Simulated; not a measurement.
# MoIr3: settings compared

input.yaml:

```yaml
crystal:
  lattice:
    - [2.731531, 4.731149, 0.0]
    - [-2.731531, 4.731149, 0.0]
    - [0.0, 0.0, 4.36587]
  atoms:
    - { symbol: Ir, position: [0.833, 0.833, 0.25] }
    - { symbol: Ir, position: [0.167, 0.666, 0.75] }
    - { symbol: Ir, position: [0.334, 0.833, 0.25] }
    - { symbol: Ir, position: [0.167, 0.167, 0.75] }
    - { symbol: Ir, position: [0.833, 0.334, 0.25] }
    - { symbol: Ir, position: [0.666, 0.167, 0.75] }
    - { symbol: Mo, position: [0.3333, 0.3334, 0.25] }
    - { symbol: Mo, position: [0.6666, 0.6667, 0.75] }
  symmetry: { tolerance: 0.0003 }
kpoints:
  mp_grid: { grid: [4, 4, 4], shift: [0, 0, 0] }
magnetization:
  spin_polarized: false
scf:
  occupations: { method: fermi_dirac }
hamiltonian:
  pseudopotentials: { kind: paw }
  xc: pbe
basis:
  ecutwfc: 420
output:
  forces: true
  stress: true
  eigenvalues: true
relax:
  max_steps: 40
  cell: {}
```

Launch command:

```bash
dft run input.yaml --threads 1 --pin off --max-ram 2560MiB --backend cpu --events-out ev --progress --plain --runs-dir out
```

Origin of the cell: a database entry, scaled a little.

The smearing width isn't typed, so it takes its default of 0.1 eV.

Output of this run (shortened):

```
Warning: the atoms were moved onto the symmetric positions of the space group found under crystal.symmetry.tolerance 3.0e-4 (fractional; no operation is sought that the atoms, as they stand i […]
Pseudopotentials: kind: paw
Pseudopotential: Ir, paw, valence charge 17, recommended cutoff 420 eV (normal), Ir.paw
Pseudopotential: Mo, paw, valence charge 14, recommended cutoff 420 eV (normal), Mo.paw
Functional definition: PBE
  exchange = pbe_x(kappa = kappa, mu = beta*pi^2/3)
  correlation = pbe_c(beta = beta)
Crystal: 8 atoms, lattice volume = 112.843 Å³
Basis set: ecut = 420 eV, 2217 PW (Γ), exchange–correlation on 80×80×60 points (8 copies of the dense FFT grid, shifted against one another)
Bands: 78, of which v1, the nominal top of the filled ones, is band 65 counted from 1 (64 counted from 0)
Symmetry: 24 space group operations
Space group: P63/mmc (ITA 194), of the structure as read, at distance tolerance 1.4e-3 Å
[… 5 lines left out …]
Initial density: superposition of atomic densities (neutral atoms: chi_scale 0, normalization atom), corrected by the library's trained network
Functional: x = pbe(κ = 0.804, μ = 0.219515), c = pbe(β = 0.066725)
SCF iter   1: F=—  HF=-81526.535900 eV  Δρ=8.44e-3  dr2=2.77e-2
SCF iter   2: F=—  HF=-81526.546173 eV  Δρ=4.84e-3  dr2=9.45e-3
SCF iter   3: F=—  HF=-81526.550455 eV  Δρ=4.64e-4  dr2=1.45e-4
SCF iter   4: F=—  HF=-81526.550465 eV  Δρ=8.65e-5  dr2=1.02e-5
SCF iter   5: F=—  HF=-81526.550499 eV  Δρ=3.11e-5  dr2=9.25e-7
SCF iter   6: F=-81526.550499 eV  HF=-81526.550499 eV  Δρ=5.14e-6  dr2=2.87e-8
relax step   1: F+E_penalty+E_count = -81526.550499 eV  Δ(F+E_penalty+E_count) = +0.000e0 eV  max|allowed force component| = 9.721e-2 eV/Å  Δτ_max = 0.0000 Å  P = +14.031 GPa  Ω = 112.843 Å³ […]
relax step   2: F+E_penalty+E_count = -81526.138525 eV  Δ(F+E_penalty+E_count) = +4.120e-1 eV  max|allowed force component| = 4.532e-2 eV/Å  Δτ_max = 0.0049 Å  P = -20.180 GPa  Ω = 125.952 Å³ […]
relax step   3: F+E_penalty+E_count = -81526.729801 eV  Δ(F+E_penalty+E_count) = -1.793e-1 eV  max|allowed force component| = 3.703e-3 eV/Å  Δτ_max = 0.0029 Å  P = -1.824 GPa  Ω = 117.873 Å³ […]
relax step   4: F+E_penalty+E_count = -81526.733855 eV  Δ(F+E_penalty+E_count) = -4.054e-3 eV  max|allowed force component| = 5.511e-3 eV/Å  Δτ_max = 0.0000 Å  P = -0.135 GPa  Ω = 117.270 Å³ […]
relax step   5: F+E_penalty+E_count = -81526.733905 eV  Δ(F+E_penalty+E_count) = -5.006e-5 eV  max|allowed force component| = 2.387e-3 eV/Å  Δτ_max = 0.0001 Å  P = +0.003 GPa  Ω = 117.222 Å³ […]
relax step   6: F+E_penalty+E_count = -81526.735737 eV  Δ(F+E_penalty+E_count) = -1.832e-3 eV  max|allowed force component| = 2.430e-3 eV/Å  Δτ_max = 0.0000 Å  P = -0.025 GPa  Ω = 117.222 Å³  stress off target by 2.84e-2 GPa […]
SCF 6 converged in 9 iterations: F = -81526.735737 eV  dr2 = 6.66e-18
basis re-selected at this cell: Δ(F+E_penalty+E_count) = -1.832e-3 eV, ΔP = -0.028 GPa vs the last step (what re-selecting the basis moved, of the pressure what is left beyond the Pulay corre […]
SCF converged after 9 iterations
Free energy (F): -81526.735737 eV
Harris-Foulkes:  -81526.735737 eV  (|F-HF|=2.91e-11)
Internal energy: -81526.548425 eV  (E = F + TS)
E sigma→0 (E₀):  -81526.642081 eV
Entropy (-TS):   -0.187312 eV (-23.414 meV/atom)
Fermi energy:    24.318536 eV
--- Per-component energies (eV) ---
  E_band       = -673.478463
  E_kinetic    = 4614.789372
  E_local      = -8203.932311  (includes V_loc(G=0)·N_el)
  E_nonlocal   = 717.396234
  E_hartree    = 3067.489135
  E_xc         = -1975.639742
  E_vxc        = -2259.787095  (∫ρ·V_xc dr)
  E_paw        = -61741.262014  (= ΣΔE_a)
  E_vpaw       = -1676.923353  (= ΣTr[D̂ρ^β])
  E_aug_tail   = 0.000420  (compensation charges beyond the density's cutoff)
  E_ewald      = -18005.389519
  E_smearing   = -0.187312  (= −TS)
  Σ components = -81526.735737   (vs F -81526.735737, Δ=0.00e0)
--- Forces (eV/Å), atoms counted from 1 ---
  atom   1  Ir     0.000000     0.002430     0.000000
  atom   2  Ir    -0.002105     0.001215    -0.000000
  atom   3  Ir    -0.002105    -0.001215     0.000000
  atom   4  Ir     0.000000    -0.002430    -0.000000
  atom   5  Ir     0.002105    -0.001215     0.000000
  atom   6  Ir     0.002105     0.001215    -0.000000
  atom   7  Mo    -0.000000    -0.000000     0.000000
  atom   8  Mo     0.000000     0.000000    -0.000000
  max |Σ_I F_I| component: 9.54e-18 eV/Å
--- Stress (GPa, compression-positive) ---
       -0.028405       0.000000      -0.000000
        0.000000      -0.028405      -0.000000
       -0.000000      -0.000000      -0.018684
  P = ⅓ Tr σ = -0.0252 GPa (-0.252 kbar)
--- Relaxed structure (5 steps of the walk, 4 accepted, 1 SCFs on fresh bases) ---
  F+E_penalty+E_count = -81526.735737 eV   max|allowed force component| = 2.430e-3 eV/Å   (the final SCF, on the basis selected at the relaxed cell)
  cell:  # Å, volume = 117.2216 Å³
    - [2.767122, 4.792795, 0.0]
    - [-2.767122, 4.792795, 0.0]
    - [0.0, 0.0, 4.419371]
  atoms:
    - { symbol: Ir, position: [0.833325, 0.833325, 0.25] }
    - { symbol: Ir, position: [0.166675, 0.666649, 0.75] }
    - { symbol: Ir, position: [0.333351, 0.833325, 0.25] }
    - { symbol: Ir, position: [0.166675, 0.166675, 0.75] }
    - { symbol: Ir, position: [0.833325, 0.333351, 0.25] }
    - { symbol: Ir, position: [0.666649, 0.166675, 0.75] }
    - { symbol: Mo, position: [0.333333, 0.333333, 0.25] }
    - { symbol: Mo, position: [0.666667, 0.666667, 0.75] }
```

The same input was run again with these changes:

1. `kpoints.mp_grid.grid` [4, 4, 4] → [1, 1, 1]; `scf.initial_density.chi_scale` default → 0.0
2. `hamiltonian.hubbard` default → { sites: [{ species: Ir, l: d, u_eff: 8.0 }], double_counting: fll }; `accuracy` default → high; `scf.mixing.algorithm` default → msr1; `scf.mixing.beta` default → 0.05; `scf.mixing.ndim` default → 4
3. `kpoints.mp_grid.shift` [0, 0, 0] → [0.5, 0.5, 0.5]
4. `scf.occupations` { method: fermi_dirac } → { method: fermi_dirac, width: 5.0 }; `scf.max_iter` default → 100

```json
{"run": "base", "end": "converged", "SCF iterations": "42", "volume (Å³/atom)": "14.65", "max force component (eV/Å)": "0.002", "moment (μB)": "–", "ΔE(σ→0) (meV/atom)": "0"}
{"run": "1", "end": "converged", "SCF iterations": "59", "volume (Å³/atom)": "14.99", "max force component (eV/Å)": "0.001", "moment (μB)": "–", "ΔE(σ→0) (meV/atom)": "575.95"}
{"run": "2", "end": "converged", "SCF iterations": "60", "volume (Å³/atom)": "14.68", "max force component (eV/Å)": "0.001", "moment (μB)": "–", "ΔE(σ→0) (meV/atom)": "–"}
{"run": "3", "end": "converged", "SCF iterations": "41", "volume (Å³/atom)": "14.65", "max force component (eV/Å)": "0.004", "moment (μB)": "–", "ΔE(σ→0) (meV/atom)": "5.16"}
{"run": "4", "end": "cut by time", "SCF iterations": "104", "volume (Å³/atom)": "–", "max force component (eV/Å)": "–", "moment (μB)": "–", "ΔE(σ→0) (meV/atom)": "–"}
```

Energies are compared only where functional, datasets, charge and starting cell are the same.

Run 1 relaxed to another structure than the base run, so its differences aren't those of the setting alone.

Not properties of the system: run 1 (too coarse or loose: `kpoints.mp_grid.grid` = [1, 1, 1]).

Caveats of the base run: no moments, though an odd count or open d shells may carry them; no spin-orbit coupling, though heavy elements are present; the k mesh is coarse if the cell is a metal; the relaxation held the start's symmetry, so the end may be a saddle point.

Run 3: the k mesh keeps only part of the crystal's symmetry.

The base run ran for 42 s of wall time on 1 CPU thread(s) of a shared host, from the program's own first density.
